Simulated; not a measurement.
# TiP (P6_3/mmc): notebook

Runs on TiP. Level: r2SCAN+U. Tasks: relaxation of cell and atoms.

All numbers are computed with an electronic-structure code; they aren't measurements. Logs are shortened: lines on timing, memory, paths and dates and some standing lists are left out, and cuts for length are marked.

## Step 1: The crystal as given

Symmetry: P6_3/mmc, No. 194, hexagonal system. The conventional cell has a = 4.234 Å, b = 4.234 Å, c = 4.871 Å, α = 90.00°, β = 90.00°, γ = 120.00°. Ti (site symmetry -6m2) is surrounded by 5 P at 2.44 Å. Around P (site symmetry -6m2) lie 5 Ti at 2.44 Å.

The cell comes from a database or a generator and needn't be the stable form of this composition.

## Step 2: Relaxation of cell and atoms, r2SCAN+U

input.yaml

```yaml
crystal:
  lattice:
    - [4.2339101657, 0.0, 0.0]
    - [-2.1169550828, 3.6666737608, 0.0]
    - [0.0, 0.0, 4.870924]
  atoms:
    - { symbol: Ti, position: [0.3333333333, 0.6666666667, 0.25] }
    - { symbol: Ti, position: [0.6666666667, 0.3333333333, 0.75] }
    - { symbol: P, position: [0.6666666667, 0.3333333333, 0.25] }
    - { symbol: P, position: [0.3333333333, 0.6666666667, 0.75] }
hamiltonian:
  xc: r2scan
  pseudopotentials: { kind: paw }
  hubbard: { sites: [{ species: Ti, l: d, u_eff: 5.0 }] }
kpoints:
  mp_grid: { grid: [7, 7, 6] }
scf:
  occupations: { method: fermi_dirac, width: 0.05 }
output:
  forces: true
  stress: true
  eigenvalues: true
relax:
  f_tol: 0.01
  max_steps: 40
  cell: { stress_tol: 0.05 }
```

Potentials or basis: built-in PAW.

The run is started by

```console
> dft run input.yaml --threads 2 --pin off --max-ram 5632MiB --backend cpu --events-out ev --progress --plain --runs-dir out
```

Log:

```text
Warning: RAYON_NUM_THREADS=2 ignored (pool sized by the plan → 2); use --threads N
Ti: projections on atomic orbitals take those of the free atom [Ne] 3s2 3p6 3d2 4s2, of charge +0.00 (hamiltonian.pseudopotentials.projection_atoms); the dataset's partial waves leave at most 4.1e-7 of an orbital's norm unspanned inside its sphere
P: projections on atomic orbitals take those of the free atom [Ne] 3s2 3p3, of charge +0.00 (hamiltonian.pseudopotentials.projection_atoms); the dataset's partial waves leave at most 1.0e-7 of an orbital's norm unspanned inside its sphere
Engine: dft, aarch64-unknown-linux-gnu
Pseudopotentials: kind: paw
Pseudopotential: Ti, paw, valence charge 12, recommended cutoff 500 eV (meta_gga), Ti.paw
Pseudopotential: P, paw, valence charge 5, recommended cutoff 500 eV (meta_gga), P.paw
Functional definition: r2SCAN
  parameter k0 = 0.174
  parameter k1 = 0.065
  parameter a1 = 4.9479
  exchange = r2scan_x(k0 = k0, k1 = k1, a1 = a1)
  correlation = r2scan_c
Crystal: 4 atoms, lattice volume = 75.618 Å³
Basis set: ecut = 500 eV, 1907 PW (Γ), exchange–correlation on 128×128×144 points (64 copies of the dense FFT grid, shifted against one another)
Bands: 21, of which v1, the nominal top of the filled ones, is band 17 counted from 1 (16 counted from 0)
Symmetry: 24 space group operations
Space group: P63/mmc (ITA 194), of the structure as read, at distance tolerance 4.2e-5 Å
k-points: 32 of 294
Non-local potential: Ti, projectors of the file, l = 0: 3, l = 1: 2, l = 2: 3, l = 3: 1
Non-local potential: P, projectors of the file, l = 0: 2, l = 1: 2, l = 2: 2
PAW form: soft (Blöchl's): semilocal exchange-correlation on the pseudo side does not see the compensation charge
PAW frozen core: Ti, regenerated for the run's functional (the file was generated under x = pbe(κ = 0.804, μ = 0.2195149727645171), c = pbe(β = 0.06672455060314922))
PAW frozen core: P, regenerated for the run's functional (the file was generated under x = pbe(κ = 0.804, μ = 0.2195149727645171), c = pbe(β = 0.06672455060314922))
PAW one-centre angular grid: Ti, 590 points (default); XC on 160 Gauss nodes
PAW one-centre angular grid: P, 302 points (default); XC on 160 Gauss nodes
Initial density: superposition of atomic densities (chi_scale 0.1, normalization cell, long waves of neutral atoms under a Hubbard term (reshape's long-wave potential 0.00 eV rms, cloud 2.67 Å wide))
Initial wavefunctions: pseudopotential atomic-orbital guess
Functional: x = r2scan, c = r2scan; τ floored in thin density (d = 2e-4 eV/Å³)
SCF iter   1: F=—  HF=-6521.864153 eV  |F-HF|=—  |Δ(HF+E_count)|=         —  Δρ=7.07e-2  dr2=5.56e0  dr2_τ=1.58e-1  ethr=3.10e-3  ⟨swp⟩=6.5  Hψ=3633  notcnv=0
preconditioner: auto → Kerker (q_TF=auto, 2.388 Å⁻¹)  [metal: Δε(μ)=0.040 eV  Ē_g=7.238 eV  σ=0.050 eV  W_gap=0.19  n_scr=20 (ndim 8)  ℏωp=18.1 eV  f_vac=0.000  D(μ)=4.14/eV (n_scr^D=40)]
SCF iter   2: F=—  HF=-6520.966551 eV  |F-HF|=—  |Δ(HF+E_count)|=   8.98e-1  Δρ=2.71e-2  dr2=7.10e-1  dr2_τ=6.59e-2  ethr=3.10e-3  ⟨swp⟩=3.8  Hψ=1671  notcnv=0
SCF iter   3: F=—  HF=-6521.202803 eV  |F-HF|=—  |Δ(HF+E_count)|=   2.36e-1  Δρ=1.83e-2  dr2=3.36e-1  dr2_τ=7.81e-3  ethr=2.09e-3  ⟨swp⟩=2.1  Hψ=1000  notcnv=0
SCF iter   4: F=—  HF=-6521.346905 eV  |F-HF|=—  |Δ(HF+E_count)|=   1.44e-1  Δρ=7.71e-3  dr2=7.49e-2  dr2_τ=8.08e-4  ethr=9.89e-4  ⟨swp⟩=3.1  Hψ=1161  notcnv=0
SCF iter   5: F=—  HF=-6521.372688 eV  |F-HF|=—  |Δ(HF+E_count)|=   2.58e-2  Δρ=2.96e-3  dr2=7.33e-3  dr2_τ=2.23e-4  ethr=2.20e-4  ⟨swp⟩=3.8  Hψ=1550  notcnv=0
SCF iter   6: F=—  HF=-6521.381758 eV  |F-HF|=—  |Δ(HF+E_count)|=   9.07e-3  Δρ=2.18e-3  dr2=3.04e-3  dr2_τ=1.06e-4  ethr=2.16e-5  ⟨swp⟩=2.4  Hψ=1149  notcnv=0
SCF iter   7: F=—  HF=-6521.389552 eV  |F-HF|=—  |Δ(HF+E_count)|=   7.79e-3  Δρ=1.12e-3  dr2=7.59e-4  dr2_τ=3.28e-5  ethr=8.94e-6  ⟨swp⟩=2.7  Hψ=1398  notcnv=0
SCF iter   8: F=—  HF=-6521.392343 eV  |F-HF|=—  |Δ(HF+E_count)|=   2.79e-3  Δρ=4.69e-4  dr2=1.42e-4  dr2_τ=6.78e-6  ethr=2.23e-6  ⟨swp⟩=2.5  Hψ=1390  notcnv=0
SCF iter   9: F=—  HF=-6521.392623 eV  |F-HF|=—  |Δ(HF+E_count)|=   2.80e-4  Δρ=2.66e-4  dr2=6.58e-5  dr2_τ=2.10e-6  ethr=4.17e-7  ⟨swp⟩=2.2  Hψ=1108  notcnv=0
SCF iter  10: F=—  HF=-6521.392624 eV  |F-HF|=—  |Δ(HF+E_count)|=   7.91e-7  Δρ=3.48e-5  dr2=9.99e-7  dr2_τ=1.35e-8  ethr=1.93e-7  ⟨swp⟩=3.0  Hψ=1347  notcnv=0
SCF iter  11: F=-6521.392625 eV  HF=-6521.392624 eV  |F-HF|=6.77e-8  |Δ(HF+E_count)|=   4.27e-7  Δρ=8.86e-6  dr2=5.22e-8  dr2_τ=9.75e-10  ethr=2.94e-10  ⟨swp⟩=6.2  Hψ=3879  notcnv=0
SCF 1 converged in 11 iterations: F = -6521.392625 eV  dr2 = 5.22e-8
relax step   1: F+E_penalty+E_count = -6521.39262456 eV  Δ(F+E_penalty+E_count) = +0.000e0 eV  max|allowed force component| = 2.949e-17 eV/Å  Δτ_max = 0.0000 Å  P = +5.586 GPa  Ω = 75.618 Å³  (11 SCF iters, dr2 threshold 1.00e-7 eV, accepted)
Crystal: 4 atoms, lattice volume = 79.170 Å³
[... 51 lines left out ...]
Basis set: ecut = 500 eV, 2053 PW (Γ), exchange–correlation on 128×128×160 points (64 copies of the dense FFT grid, shifted against one another)
Initial wavefunctions: pseudopotential atomic-orbital guess (no wavefunctions were taken with the density)
iter 1 solved again at ethr=3.16e-8 eV; its pass at ethr=3.10e-3 eV (dr2=1.07e-5 eV) is discarded
SCF iter   1: F=—  HF=-6521.471729 eV  |F-HF|=—  |Δ(HF+E_count)|=         —  Δρ=1.46e-4  dr2=1.16e-6  dr2_τ=1.20e-5  ethr=3.16e-8  ⟨swp⟩=4.5  Hψ=5639  notcnv=0
preconditioner: auto → Kerker (q_TF=auto, 2.363 Å⁻¹)  [metal: Δε(μ)=0.047 eV  Ē_g=6.334 eV  σ=0.050 eV  W_gap=0.23  n_scr=20 (ndim 8)  ℏωp=17.6 eV  f_vac=0.002  D(μ)=3.99/eV (n_scr^D=28)]
SCF iter   2: F=—  HF=-6521.471767 eV  |F-HF|=—  |Δ(HF+E_count)|=   3.83e-5  Δρ=7.69e-5  dr2=5.02e-7  dr2_τ=1.28e-6  ethr=3.40e-9  ⟨swp⟩=3.0  Hψ=1387  notcnv=0
SCF iter   3: F=—  HF=-6521.471780 eV  |F-HF|=—  |Δ(HF+E_count)|=   1.33e-5  Δρ=1.20e-5  dr2=1.02e-7  dr2_τ=1.62e-8  ethr=1.48e-9  ⟨swp⟩=2.8  Hψ=1243  notcnv=0
SCF iter   4: F=—  HF=-6521.471781 eV  |F-HF|=—  |Δ(HF+E_count)|=   3.70e-8  Δρ=3.23e-6  dr2=8.11e-9  dr2_τ=5.88e-10  ethr=3.00e-10  ⟨swp⟩=3.0  Hψ=1335  notcnv=0
SCF iter   5: F=—  HF=-6521.471781 eV  |F-HF|=—  |Δ(HF+E_count)|=   4.23e-9  Δρ=8.26e-7  dr2=3.76e-10  dr2_τ=8.83e-11  ethr=2.39e-11  ⟨swp⟩=3.0  Hψ=1443  notcnv=0
SCF iter   6: F=—  HF=-6521.471781 eV  |F-HF|=—  |Δ(HF+E_count)|=  7.97e-10  Δρ=4.60e-7  dr2=1.83e-10  dr2_τ=9.14e-12  ethr=1.11e-12  ⟨swp⟩=2.0  Hψ=1218  notcnv=0
SCF iter   7: F=-6521.471781 eV  HF=-6521.471781 eV  |F-HF|=1.82e-12  |Δ(HF+E_count)|=  4.55e-11  Δρ=9.72e-8  dr2=8.63e-12  dr2_τ=8.83e-13  ethr=1.00e-12  ⟨swp⟩=4.1  Hψ=3214  notcnv=0
SCF 6 converged in 7 iterations: F = -6521.471781 eV  dr2 = 8.63e-12
relax step   6: F+E_penalty+E_count = -6521.47178053 eV  Δ(F+E_penalty+E_count) = -1.664e-3 eV  max|allowed force component| = 7.170e-17 eV/Å  Δτ_max = 0.0000 Å  P = +0.009 GPa  Ω = 80.460 Å³  stress off target by 1.70e-2 GPa  SCF on the basis re-selected at this cell (its energy is not comparable with the rows above)  (7 SCF iters)
basis re-selected at this cell: Δ(F+E_penalty+E_count) = -1.664e-3 eV, ΔP = +0.006 GPa vs the last step (what re-selecting the basis moved, of the pressure what is left beyond the Pulay correction that the steps carried, after the strain that the cell walked since its last selection, with what the two solves' SCF thresholds leave and, on support functions, any second-order correction that the steps lacked; it is no measure of the basis error at this ecutwfc). The dense FFT grid was sized anew with the basis: this SCF ran on 32×32×40 points, the steps before it on 32×32×36, so part of this shift can come from that change (see relax.cell in the input reference). This SCF's stress stands 1.70e-2 GPa from its target on what of the cell is left free (relax.cell.stress_tol is 5.00e-2 GPa) and its largest allowed force component is 7.17e-17 eV/Å (relax.f_tol is 1.00e-2 eV/Å): within both
SCF converged after 7 iterations
Free energy (F): -6521.471781 eV
Harris-Foulkes:  -6521.471781 eV  (|F-HF|=1.82e-12)
Internal energy: -6521.440483 eV  (E = F + TS)
E sigma→0 (E₀):  -6521.456132 eV
Entropy (-TS):   -0.031298 eV (-7.824 meV/atom)
Fermi energy:    9.885858 eV
--- Per-component energies (eV) ---
  E_band       = -441.913948
  E_kinetic    = 684.632426
  E_local      = -2401.028949  (includes V_loc(G=0)·N_el)
  E_nonlocal   = 81.193359
  E_hartree    = 968.130848
  E_xc         = -304.044385
  E_vxc        = -397.202703  (∫ρ·V_xc dr)
  E_hubbard    = 8.765140  (on-site DFT+U / exact-exchange correction)
  E_vhub       = 4.226862  (the Hubbard potential's part of the band-sum identity)
  E_paw        = -3264.188731  (= ΣΔE_a)
  E_vpaw       = -373.914222  (= ΣTr[D̂ρ^β])
  E_aug_tail   = 0.000178  (compensation charges beyond the density's cutoff)
  E_vtau       = 23.917305  (kinetic-family band-sum trace: ∫τ·v_τ [+ j·A + Jᵃ·Aᵃ] dr)
  E_ewald      = -2294.211770
  E_core_change = -0.688599  (= ΣΔE_core)
  E_smearing   = -0.031298  (= −TS)
  E_closure    = -0.000000  (closes the sum)
  Σ components = -6521.471781   (vs F -6521.471781, Δ=0.00e0)
--- Forces (eV/Å), atoms counted from 1 ---
  atom   1  Ti    -0.00000000    -0.00000000     0.00000000
  atom   2  Ti     0.00000000     0.00000000    -0.00000000
  atom   3  P      0.00000000    -0.00000000    -0.00000000
  atom   4  P      0.00000000     0.00000000     0.00000000
  max |Σ_I F_I| component: 1.39e-17 eV/Å
--- Stress (GPa, compression-positive) ---
        0.005701      -0.000000      -0.000000
       -0.000000       0.005701      -0.000000
       -0.000000      -0.000000       0.016955
  P = ⅓ Tr σ = 0.0095 GPa (0.095 kbar)
--- Band table (eV; the first three rows and the last of 32) ---
  k-point 0: bands = ["-51.3198", "-51.3086", "-26.5276", "-26.5276", "-26.5149", "-26.4953", "-26.4953", "-26.4349", "-3.2603", "-1.1875", "4.6697", "5.7277", "5.7277", "6.5357", "6.5357", "8.5591", "9.4709", "10.3011", "10.3011", "11.1951", "12.0598"]
  k-point 1: bands = ["-51.3190", "-51.3093", "-26.5254", "-26.5254", "-26.5102", "-26.4974", "-26.4974", "-26.4409", "-3.1096", "-1.2762", "4.5347", "5.7532", "5.7532", "6.4362", "6.4362", "7.5028", "10.1337", "10.5029", "10.5029", "11.6903", "12.0466"]
  k-point 2: bands = ["-51.3170", "-51.3113", "-26.5195", "-26.5195", "-26.5033", "-26.5033", "-26.4970", "-26.4570", "-2.6925", "-1.5905", "4.5136", "5.8382", "5.8382", "6.1112", "6.2157", "6.2157", "10.7988", "10.9869", "10.9869", "11.8928", "11.8928"]
  k-point 31: bands = ["-51.3123", "-51.3123", "-26.5425", "-26.5425", "-26.5165", "-26.5165", "-26.4549", "-26.4549", "-1.3840", "-1.3840", "3.9915", "3.9915", "5.7637", "5.7637", "6.3092", "6.3092", "9.5580", "9.5580", "10.9052", "10.9052", "12.0354"]
Occupation matrices written to <dir>
--- Relaxed structure (5 steps of the walk, 5 accepted, 1 SCFs on fresh bases) ---
  F+E_penalty+E_count = -6521.47178053 eV   max|allowed force component| = 7.170e-17 eV/Å   (the final SCF, on the basis selected at the relaxed cell)
  cell:  # Å, volume = 80.4599 Å³
    - [4.302170453530314, -2.9332927544302524e-11, 0.0]
    - [-2.1510852267397538, 3.725788904182738, 0.0]
    - [0.0, 0.0, 5.019650831955009]
  atoms:
    - { symbol: Ti, position: [0.3333333333333332, 0.6666666666666666, 0.25] }
    - { symbol: Ti, position: [0.6666666666666666, 0.33333333333333326, 0.7500000000000001] }
    - { symbol: P, position: [0.6666666666666666, 0.33333333333333326, 0.25] }
    - { symbol: P, position: [0.3333333333333332, 0.6666666666666666, 0.7500000000000001] }
```

Wall time 34 s (2 threads of Arm Neoverse V2, shared host); peak memory 0.63 GiB.

What came out:

* Free energy: -6521.4718 eV
* Relaxed volume: 20.11 Å³/atom
* Relaxed cell: a = 4.302 Å, b = 4.302 Å, c = 5.020 Å, α = 90.00°, β = 90.00°, γ = 120.00°
* Space group after relaxing (to 0.05 Å): P6_3/mmc (No. 194)
* Energy gained by relaxing: 19.8 meV/atom
* Ionic steps: 6
* Pressure after relaxing: 0.0 GPa
* Band gap on the k mesh: none (metal or under the smearing width)

Step by step:
```
step  energy change (eV)  largest force (eV/Å)  volume (Å³)
   1              0.0000                0.0000        75.62
   2             -0.0702                0.0000        79.17
   3             -0.0760                0.0000        80.01
   4             -0.0775                0.0000        80.45
   5             -0.0775                0.0000        80.46
   6             -0.0792                0.0000        80.46
```

Final structure:
```
Ti P
1.0
     4.30217    0.00000    0.00000
    -2.15109    3.72579    0.00000
     0.00000    0.00000    5.01965
Ti P
2 2
Direct
  0.33333 0.66667 0.25000
  0.66667 0.33333 0.75000
  0.66667 0.33333 0.25000
  0.33333 0.66667 0.75000
```

Eigenvalues of the final occupation matrices:
```csv
site,spin,trace,eigenvalues
site 1,1,1.33,0.12 0.12 0.30 0.30 0.50
site 2,1,1.33,0.12 0.12 0.30 0.30 0.50
```

Caveat: the plane-wave basis is chosen anew once the cell has moved, so the energies of steps on either side of that aren't comparable; U without spin polarisation on a metal has little footing; the PAW data sets come from PBE, with cores solved anew for the run's functional, which leaves a small shift of forces and pressure; the U is typed as a test and isn't derived for this compound.

(Part 1 of 2 ends here.)
